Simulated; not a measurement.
Runs of the program on HgS. It takes space group F-43m (No. 216, cubic). The conventional cell has a = 5.852 Å, b = 5.852 Å, c = 5.852 Å, α = 90.00°, β = 90.00°, γ = 90.00°. Hg (site symmetry -43m) is surrounded by 4 S at 2.53 Å. S (site symmetry -43m) is surrounded by 4 Hg at 2.53 Å. Measurements of this composition are mostly on another form, of space group No. 152.

```csv
task,level,spin,cell,k mesh,points for each segment of the path,mesh quality,gap on the mesh (eV),pressure (GPa),relaxed volume (Å³/atom)
relaxation of cell and atoms,HSE03,off,relaxed,4 × 4 × 4,-,coarse,0.20,0.0,26.15
band structure,B3LYP,off,as given,4 × 4 × 4,4,coarse,0.71,6.2,-
band structure,PBEsol,"SOC, no magnetisation",as given,6 × 6 × 6,14,not flagged,(b),0.1,-
relaxation of cell and atoms,BLYP+D4,off,relaxed,8 × 8 × 8,-,not flagged,-,0.0,26.69
relaxation of cell and atoms,RPBE,off,relaxed,8 × 8 × 8,-,not flagged,(a),0.0,28.07
```

Alike in all rows: potentials or basis built-in PAW; cutoff (eV) 420; smearing fermi-dirac 0.05 eV.

Fill in the values left out.

(a) none; (b) 0.11.

Caveats: some runs use coarse meshes; the PAW data sets come from PBE, with cores solved anew for the run's functional, which leaves a small shift of forces and pressure; the plane-wave basis is chosen anew once the cell has moved, so the energies of steps on either side of that aren't comparable (some runs); spin-orbit coupling is left out, which moves the levels of the heavy elements (some runs); the thresholds are loose for stress (some runs); the k mesh misses the band edges, so the gap on the mesh is wider than the one along the path (some runs); the volume moved by +12 % from the deposited cell, more than functionals usually miss (some runs).

A k mesh can miss the band edges, and rows without SOC leave out spin-orbit coupling on Hg.

Runs at the PBE level aren't shown here.

Wall times with 2 atoms in the input: BLYP+D4 cell relaxation, 8.3 s; RPBE cell relaxation, 14 s; PBEsol band structure with spin-orbit coupling, 28 s; HSE03 cell relaxation, 64 s; B3LYP band structure, 3 min. They ran on 2 threads of Intel Xeon at 2.5 GHz (Skylake/Cascade Lake). Launch command: `dft run input.yaml --threads 2 --pin off --max-ram 5632MiB --backend cpu --events-out ev --progress --plain --runs-dir out`. This isn't a like-for-like benchmark. The hosts were shared with other jobs. The program was a development build.
